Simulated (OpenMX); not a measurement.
Runs of OpenMX 3.8.5 on InRh. It takes space group Pm-3m (No. 221, cubic). The conventional cell has a = 3.196 Å, b = 3.196 Å, c = 3.196 Å, α = 90.00°, β = 90.00°, γ = 90.00°. Around In (site symmetry m-3m) lie 8 Rh at 2.77 Å. Rh (site symmetry m-3m) has 8 In at 2.77 Å as nearest neighbours. 

```tsv
level	gap on the mesh (eV)	pressure (GPa)
PBE+D4	none	5.1
PBE+D3(BJ)	none	5.4
PBE	none	(a)
PBE+D3	none	6.0
```

Alike in all rows: task single point; potentials or basis OpenMX 2013 PBE set, In7.0-s3p2d2, Rh7.0-s3p2d2, grid cutoff 500 Ry; no spin polarisation; cell as given; k mesh 7 × 7 × 7; smearing fermi-dirac 0.05 eV.

Estimate the missing entries.

(a) 11.1.

Caveats: the basis of atomic orbitals isn't converged, which shifts pressures, moduli and gaps; pairwise dispersion overbinds metals, which lowers pressure and volume (some runs).

A k mesh can miss the band edges, and the runs leave out spin-orbit coupling on In, Rh.

A gap of «none» marks a metal or a gap under the smearing width.

Wall time of the runs with 2 atoms in the input: PBE+D3(BJ) single point, 3 min; PBE+D4 single point, 3 min; PBE single point, 3.1 min; PBE+D3 single point, 3.2 min. They ran on one thread of Intel Xeon 6975P-C (Granite Rapids). Each time covers all that its run computed. The hosts were shared with other jobs, which can slow a run.
